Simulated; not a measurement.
AgPt3: the effect of functional

The system is AgPt3.

```
Pt Ag
1.0
     3.90000    0.00000    0.00000
     0.00000    3.90000    0.00000
     0.00000    0.00000    3.90000
Pt Ag
3 1
Cartesian
  1.9500 1.9500 0.0000
  1.9500 0.0000 1.9500
  0.0000 1.9500 1.9500
  0.0000 0.0000 0.0000
```

Alike in all runs:

- Program: an electronic-structure code
- Task: projected density of states
- Potentials or basis: built-in PAW
- k mesh: 4 × 4 × 4
- Occupations: fermi-dirac, width 0.05 eV
- Spin: no spin polarisation

```tsv
functional	cutoff	pressure (GPa)
LDA	420 eV (not typed: the program's choice for these potentials)	2.0
PBEsol	420 eV (not typed: the program's choice for these potentials)	7.7
r2SCAN	500 eV (not typed: the program's choice for these potentials)	13.8
HSE06	420 eV (not typed: the program's choice for these potentials)	11.9
PBE0	420 eV (not typed: the program's choice for these potentials)	12.3
r2SCAN0	500 eV (not typed: the program's choice for these potentials)	?
```

What does the run with functional r2SCAN0 give?

Pressure 9.2 GPa.

Caveats: all runs use coarse meshes; the PAW data sets come from PBE, with cores solved anew for the run's functional, which leaves a small shift of forces and pressure; the density of states is complete only up to the lowest level of the last band computed; the thresholds are loose for stress (some runs).

Cost: 6 timed runs behind this (inputs of 4 atoms) took 2.2 to 41 s of wall time each (median 13 s), on 2 threads of Arm Neoverse V2. Launch command: `dft run input.yaml --threads 2 --pin off --max-ram 5632MiB --backend cpu --events-out ev --progress --plain --runs-dir out`. The hosts were shared, so the times are rough. The program was a development build.
